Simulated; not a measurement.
All numbers below come from DFT PBE, scalar-relativistic, plane waves, PAW. Settings: cutoff 420 eV, Γ-centred meshes spaced at most about 0.3 Å⁻¹, and about 0.25 Å⁻¹ or finer for metals (2π included), Gaussian smearing. No spin polarisation.

All energies are static (0 K, no zero-point motion).

Two forms of BaB6 were relaxed alike.

1.

```cif
data_structure
_symmetry_space_group_name_H-M 'P6/mmm'
_symmetry_Int_Tables_number 191
_cell_length_a 3.4285
_cell_length_b 3.4285
_cell_length_c 9.7032
_cell_angle_alpha 90.000
_cell_angle_beta 90.000
_cell_angle_gamma 120.000
_cell_volume 98.78
loop_
_atom_site_label
_atom_site_type_symbol
_atom_site_symmetry_multiplicity
_atom_site_Wyckoff_symbol
_atom_site_fract_x
_atom_site_fract_y
_atom_site_fract_z
_atom_site_occupancy
Ba1 Ba 1 a 0.00000 0.00000 0.00000 1
B1 B 6 i 0.50000 0.00000 0.26522 1
```

2.

```cif
data_structure
_symmetry_space_group_name_H-M 'P6/mmm'
_symmetry_Int_Tables_number 191
_cell_length_a 5.0950
_cell_length_b 5.0950
_cell_length_c 5.2352
_cell_angle_alpha 90.000
_cell_angle_beta 90.000
_cell_angle_gamma 120.000
_cell_volume 117.69
loop_
_atom_site_label
_atom_site_type_symbol
_atom_site_symmetry_multiplicity
_atom_site_Wyckoff_symbol
_atom_site_fract_x
_atom_site_fract_y
_atom_site_fract_z
_atom_site_occupancy
Ba1 Ba 1 a 0.00000 0.00000 0.00000 1
B1 B 6 k 0.33583 0.00000 0.50000 1
```

**Question.** Which would you expect to be lower, and how large is the difference?

**Answer.** Cell 2 is lower, by 15 meV/atom. Cell 1 has space group P6/mmm (No. 191), 14.1 Å³/atom and no gap on its mesh; cell 2 has space group P6/mmm (No. 191), 16.8 Å³/atom and no gap. Counting B atoms around Ba (those within 1.25 times the shortest such distance or 1.15 times the sum of covalent radii), cell 1 and cell 2 both have Ba 12. Cell 1 and cell 2 both hold B–B nets. Even the lower one lies +0.50 eV/atom against the reference forms of the elements (uncorrected), so neither is stable at this level. Both come from invented guesses. The lowest form computed isn't among them: it has space group Pm-3m (No. 221), 11.1 Å³/atom, is reached from a Materials Project cell and lies 0.93 eV/atom below the best shown.

The k mesh leaves some 4 meV/atom of noise in the energy of each metallic cell. Weakly bound directions are ill-defined at this level, which has no dispersion term (P6/mmm at 14.1 Å³/atom), and this can change margins and order among such cells. Cells relaxed within their symmetry can be saddle points. Some candidate types were left out of the draw beforehand, so a known form may be missing.
